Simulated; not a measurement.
# MnFeAs: magnetic orders on one cell

One table from this session's results is given with a row withheld; the runs are named, their logs left out.

Computed with an electronic-structure code (DFT, PBE, plane waves, PAW, unless a step's input says otherwise).

**The system as given**

It takes space group P4/nmm (No. 129, tetragonal). Conventional cell: a = 3.743 Å, b = 3.743 Å, c = 5.995 Å, α = 90.00°, β = 90.00°, γ = 90.00°. Mn (site symmetry 4mm) has 5 As at 2.50 to 2.68 Å and 4 Fe at 2.72 Å as nearest neighbours. Fe (site symmetry -4m2) has 4 As at 2.41 Å and 4 Fe at 2.65 Å and 4 Mn at 2.72 Å as nearest neighbours. As (site symmetry 4mm) has 4 Fe at 2.41 Å and 5 Mn at 2.50 to 2.68 Å as nearest neighbours.

Structure file:

```xyz
6
Lattice="3.7429 0.0000 0.0000 0.0000 3.7429 0.0000 0.0000 0.0000 5.9947" Properties=species:S:1:pos:R:3 pbc="T T T"
Mn    0.0000    1.8715    1.9741
Mn    1.8715    0.0000    4.0206
Fe    0.0000    0.0000    0.0000
Fe    1.8715    1.8715    0.0000
As    0.0000    1.8715    4.4720
As    1.8715    0.0000    1.5227
```

Set-up of the first run:

The input, input.yaml:

```yaml
crystal:
  lattice:
    - [3.7429, 0.0, 0.0]
    - [0.0, 3.7429, 0.0]
    - [0.0, 0.0, 5.9947]
  atoms:
    - { symbol: Mn, position: [0.0, 0.5, 0.3293], spin: 4.5 }
    - { symbol: Mn, position: [0.5, 0.0, 0.6707], spin: 4.5 }
    - { symbol: Fe, position: [0.0, 0.0, 0.0], spin: 4.0 }
    - { symbol: Fe, position: [0.5, 0.5, 0.0], spin: 4.0 }
    - { symbol: As, position: [0.0, 0.5, 0.746] }
    - { symbol: As, position: [0.5, 0.0, 0.254] }
  symmetry: { tolerance: 0.0003 }
hamiltonian:
  xc: pbe
  pseudopotentials: { kind: paw }
basis:
  ecutwfc: 420
magnetization:
  spin_polarized: true
scf:
  occupations: { method: fermi_dirac, width: 0.05 }
kpoints:
  mp_grid: { grid: [8, 8, 5], shift: [0, 0, 0] }
output:
  forces: true
  stress: true
  eigenvalues: true
```

The run is started by

```bash
$ dft run input.yaml --threads 2 --pin off --max-ram 5120MiB --backend cpu --events-out ev --progress --plain --runs-dir out
```

Steps of the session up to this table: Start: parallel; Start: signs ++−−; Start: signs +−+−; Start: signs +++−; Start: signs +−++; Start: no spin.

One of the session's tables, all rows but one given; the rest of the session is left out.

It belongs to the step «The orders side by side». 

```
     start  net moment (μB/cell)  above the lowest (meV/atom)  pressure (GPa)
  parallel                  4.48                          0.8            -3.0
signs ++−−                  4.48                          0.8            -3.0
signs +−+−                  1.91                          0.0            -4.6
signs +++−                     ?                            ?               ?
signs +−++                  1.91                          0.0            -4.6
   no spin                  0.00                        279.6           -19.0
```

**Question.** Estimate the row for signs +++−.

**Answer.** net moment (μB/cell): 8.24; above the lowest (meV/atom): 13.5; pressure (GPa): -5.7. In the column «net moment (μB/cell)» it is the highest.

Letting moments form gains 280 meV/atom against the run without spin. The lowest state stands under -4.6 GPa at this fixed cell, so relaxing could change the energy differences. Moments flip against the start in «parallel», «signs +−+−», «signs +++−».

Limits of these values: Warnings in the runs' records: seeded moment not kept, stability check not made.

Timing: 6 timed runs behind this (inputs of 6 atoms) needed 3.3 s to 3.1 min of wall time each (median 26 s), on 2 threads of Intel Xeon 6975P-C (Granite Rapids). The hosts were shared, and the program was a development build.
